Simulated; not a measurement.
Input, command and steps of a relaxation.

```yaml
crystal:
  lattice:
    - [4.8072808514, 0.0, 0.0]
    - [0.0, 4.929915567, 0.0]
    - [0.0, 0.0, 4.929915567]
  atoms:
    - { symbol: Cs, position: [0.5, 0.5, 0.5] }
    - { symbol: Pb, position: [0.0, 0.0, 0.0] }
    - { symbol: F, position: [0.5, 0.0, 0.0] }
    - { symbol: F, position: [0.0, 0.5, 0.0] }
    - { symbol: F, position: [0.0, 0.0, 0.5] }
basis:
  ecutwfc: 420
kpoints:
  mp_grid: { grid: [6, 6, 6] }
hamiltonian:
  xc: pbe
scf:
  occupations: { method: gaussian, width: 0.02 }
output:
  forces: true
  stress: true
  eigenvalues: true
relax:
  adjacent_minimum: "off"
  f_tol: 0.008
  max_steps: 40
  cell: { stress_tol: 0.015, fix: [a, angles] }
```

```bash
dft run input.yaml --threads 1 --pin off --max-ram 2560MiB --backend cpu --events-out ev --progress --plain --runs-dir out
```

Method: DFT PBE, scalar-relativistic, plane waves, PAW.

Of 4 frames 3 are shown, positions in Å and forces in eV/Å; the SCF threshold varies from step to step. Steps run on the plane waves of an earlier cell, with a Pulay correction in the pressure. The basis is chosen afresh for the last frame, the zero of the energies, and at times for earlier ones too; energy and pressure step there, also at an unchanged geometry.

```xyz
5
Lattice="4.8073 0.0000 0.0000 0.0000 4.9299 0.0000 0.0000 0.0000 4.9299" Properties=species:S:1:pos:R:3:forces:R:3 pbc="T T T" step=1 free_energy_over_end_meV_per_atom=0.01 pressure_GPa=0.47
Cs    2.4036    2.4650    2.4650    0.0000    0.0000    0.0000
Pb    0.0000    0.0000    0.0000    0.0000    0.0000    0.0000
F     2.4036    0.0000    0.0000    0.0000    0.0000    0.0000
F     0.0000    2.4650    0.0000    0.0000    0.0000    0.0000
F     0.0000    0.0000    2.4650    0.0000    0.0000    0.0000
5
Lattice="4.8073 0.0000 0.0000 0.0000 4.9252 0.0000 0.0000 0.0000 4.9252" Properties=species:S:1:pos:R:3:forces:R:3 pbc="T T T" step=2 free_energy_over_end_meV_per_atom=-0.08 pressure_GPa=0.56
Cs    2.4036    2.4626    2.4626    0.0000    0.0000    0.0000
Pb    0.0000    0.0000    0.0000    0.0000    0.0000    0.0000
F     2.4036    0.0000    0.0000    0.0000    0.0000    0.0000
F     0.0000    2.4626    0.0000    0.0000    0.0000    0.0000
F     0.0000    0.0000    2.4626    0.0000    0.0000    0.0000
5
Lattice="4.8073 0.0000 0.0000 0.0000 4.9260 0.0000 0.0000 0.0000 4.9260" Properties=species:S:1:pos:R:3:forces:R:3 pbc="T T T" step=4 free_energy_over_end_meV_per_atom=0.00 pressure_GPa=0.54
Cs    2.4036    2.4630    2.4630    0.0000    0.0000    0.0000
Pb    0.0000    0.0000    0.0000    0.0000    0.0000    0.0000
F     2.4036    0.0000    0.0000    0.0000    0.0000    0.0000
F     0.0000    2.4630    0.0000    0.0000    0.0000    0.0000
F     0.0000    0.0000    2.4630    0.0000    0.0000    0.0000
```

The run took 37 s on 1 thread of Intel(R) Xeon(R) Platinum 8488C (Sapphire Rapids), on a shared host, peak memory 0.5 GiB.

Spin–orbit coupling is left out, which can shift energies with elements as heavy as these.